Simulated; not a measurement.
Crystal: EuFe2As2.

```xyz
5
Lattice="-1.9531 1.9531 6.0624 1.9531 -1.9531 6.0624 1.9531 1.9531 -6.0624" Properties=species:S:1:pos:R:3 pbc="T T T"
Eu    0.0000    0.0000    0.0000
As    0.0000    0.0000    7.7295
As    0.0000    0.0000    4.3952
Fe    0.0000    1.9531    3.0312
Fe    1.9531    0.0000    3.0312
```

Base run:

```yaml
Program: an electronic-structure code
Functional: PBEsol
Potentials_or_basis: built-in PAW
Cutoff: "420 eV (not typed: the program's choice for these potentials)"
k_mesh: 10 × 10 × 10
Occupations: fermi-dirac, width 0.05 eV
Spin: collinear spin, antiferromagnetic start
Starting_moments: "[7.0, 0.0, 0.0, -3.0, 3.0] μB"
```

Its results: band gap on the k mesh none (metal or under the smearing width); pressure -8.1 GPa; net moment 7.00 μB per cell; site moments Eu +6.77; As -0.02; Fe -1.54, +1.58 μB; largest force 0.827 eV/Å.

Task: The run is repeated on the same cell with these changes: functional from PBEsol to PBE. What comes out?

Result: Band gap on the k mesh none (metal or under the smearing width); pressure -2.9 GPa; net moment 7.01 μB per cell; site moments Eu +6.78; As -0.02; Fe -1.63, +1.66 μB; largest force 0.528 eV/Å.

PBE binds less tightly than PBEsol, so the same cell stands under more pressure.

Caveats: spin-orbit coupling is left out, which moves the levels of the heavy elements; without U or exact exchange the f levels are misplaced, which can close gaps and shift moments and volumes; the PAW data sets come from PBE, with cores solved anew for the run's functional, which leaves a small shift of forces and pressure (some runs).

Wall time of the runs with 5 atoms in the input: PBE single point, 1.7 min on 2 threads of Arm Neoverse V2; PBEsol single point, 2.2 min on 2 threads of Arm Neoverse V1. Launch command: `dft run input.yaml --threads 2 --pin off --max-ram 5632MiB --backend cpu --events-out ev --progress --plain --runs-dir out`. Each time covers all that its run computed. The hosts were shared, so the times are rough. The program was a development build.
